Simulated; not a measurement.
**Relaxation of CsBrF6**

The start is CsBrF6, a database structure at a slightly changed volume. Where does it settle when we relax the atoms in a fixed cell, and what is it like there?

Program: an electronic-structure code. Level of theory: DFT, PBE, no spin polarisation, plane waves, PAW. These are calculated values, not measurements.

## Step 1: Geometry

It takes space group R-3 (No. 148, trigonal). Conventional cell: a = 7.926 Å, b = 7.926 Å, c = 8.092 Å, α = 90.00°, β = 90.00°, γ = 120.00°. Around F (site symmetry 1) lie 1 Br at 1.88 Å. Around Cs (site symmetry -3) lie 12 F at 3.14 to 3.32 Å. Br (site symmetry -3) has 6 F at 1.88 Å as nearest neighbours.

Coordinates:

```
CELL_PARAMETERS angstrom
5.31160 0.00000 0.00000
-0.60138 5.27744 0.00000
-0.60138 -0.67380 5.23425
ATOMIC_POSITIONS crystal
F 0.07780 0.80890 0.70420
F 0.70420 0.07780 0.80890
F 0.80890 0.70420 0.07780
F 0.92220 0.19110 0.29580
F 0.29580 0.92220 0.19110
F 0.19110 0.29580 0.92220
Cs 0.50000 0.50000 0.50000
Br 0.00000 0.00000 0.00000
```

It starts from an earlier solution of the starting cell (checkpoint.read).

## Step 2: The walk to rest

File input.yaml:

```yaml
crystal:
  lattice:
    - [5.31159723, 0.0, 0.0]
    - [-0.60137808, 5.27744326, 0.0]
    - [-0.60137808, -0.67380156, 5.23425541]
  atoms:
    - { symbol: F, position: [0.0778, 0.8089, 0.7042] }
    - { symbol: F, position: [0.7042, 0.0778, 0.8089] }
    - { symbol: F, position: [0.8089, 0.7042, 0.0778] }
    - { symbol: F, position: [0.9222, 0.1911, 0.2958] }
    - { symbol: F, position: [0.2958, 0.9222, 0.1911] }
    - { symbol: F, position: [0.1911, 0.2958, 0.9222] }
    - { symbol: Cs, position: [0.5, 0.5, 0.5] }
    - { symbol: Br, position: [0.0, 0.0, 0.0] }
  symmetry: { tolerance: 0.0003 }
kpoints:
  mp_grid: { grid: [4, 4, 4], shift: [0, 0, 0] }
magnetization:
  spin_polarized: false
scf:
  occupations: { method: fermi_dirac }
  lower_state_search: "off"
hamiltonian:
  pseudopotentials: { kind: paw }
  xc: pbe
basis:
  ecutwfc: 420
  fft_grid_basis: typed
relax:
  max_steps: 80
output:
  forces: true
  stress: true
  eigenvalues: true
  bader: true
  populations: true
  elf: true
  write_potential: true
  volumetric_format: npy
  dos:
    e_range: [-12, 8]
    de: 0.05
    projected: { site_lists: { Br: [Br], Cs: [Cs], F: [F] } }
  write_density: true
checkpoint:
  read: saved_state
```

The run is started by

```
$ dft run input.yaml --threads 2 --pin off --max-ram 2560MiB --backend cpu --events-out ev --progress --plain --runs-dir out
```

Before running it: what results should come out? Wanted: moves; energy gained; largest move; pressure left in the fixed cell; gap; Bader charges.

**Answer**, as computed:

| quantity | value |
| --- | --- |
| moves | 2 |
| energy gained | 1.4 meV/atom |
| largest move | 0.02 Å (F) |
| space group (0.01 Å), before / after | R-3 / R-3 |
| pressure left in the fixed cell | 1.2 GPa |
| gap (mesh) | 4.00 eV, direct |
| Bader charges | F -0.54, Cs +0.96, Br +2.31 e |

**Reading.** In the fixed cell the largest move of an atom is 0.02 Å; the energy fell by 1.4 meV per atom. The run held to 6 symmetry operations, so a lower structure without them is not ruled out. It is gapped: 4.00 eV, direct at the points sampled; within 0.7 eV of the edges the states project mainly on F p (80 %) and Br s (18 %) below and Br p (51 %) and F p (44 %) above. Gaps from semilocal functionals tend to lie below the measured ones. By Bader's partition Br gives up most (+2.31 e) and F takes most (-0.54 e). At the density minimum between Cs and F (3.13 Å) the ELF is 0.03 and the density 0.07 e/Å³, a closed-shell (ionic or weak) contact.

Limits of this run: the SCF threshold is loose for a stress.

Run time: the run behind this (8 atoms in its input) took 62 s of wall time on 2 threads of AMD EPYC 7R43 (Zen 3), with a peak memory of 0.5 GiB. The host was shared, so the time is rough. The program was a development build.
